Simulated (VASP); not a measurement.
Input of a VASP 6.6.1 run:

INCAR

```
SYSTEM = SiRu
PREC = Accurate
ENCUT = 520
EDIFF = 1E-6
ISMEAR = 0
SIGMA = 0.15
LREAL = .False.
LASPH = .True.
NELM = 100
ALGO = Fast
ISIF = 2
LWAVE = .False.
LCHARG = .False.
NBANDS = 16
```

The input KPOINTS:

```
regular mesh
0
Gamma
  16 16 16
  0 0 0
```

The input POSCAR:

```
SiRu
1.0
    2.9161240700      0.0000000000      0.1912977390
    0.0000000000      2.9161240700      0.0000000000
    0.1912977390      0.0000000000      2.9161240700
Si Ru
1 1
Direct
    0.5000000000      0.5000000000      0.5000000000
    0.0000000000      0.0000000000      0.0000000000
```

Potentials or basis: VASP PAW LDA potentials, release 64 (Si, Ru_pv).

The run is started by

```bash
$ cat potpaw_LDA.64/Si/POTCAR potpaw_LDA.64/Ru_pv/POTCAR > POTCAR
$ mpirun -np 1 vasp_std > vasp.out
```

Q: Estimate the band gap on the k mesh.

A: None (metal or under the smearing width).

Q: Predict the pressure.

A: -0.7 GPa.

Stress tensor (GPa, compression positive):
```
 -0.61   0.00 -13.44
  0.00  -0.98   0.00
-13.44   0.00  -0.61
```

The LDA single point behind this (2 atoms in its input) took 89 s on one MPI rank of Intel Xeon Platinum 8488C (Sapphire Rapids). The host was shared, so the time is rough.
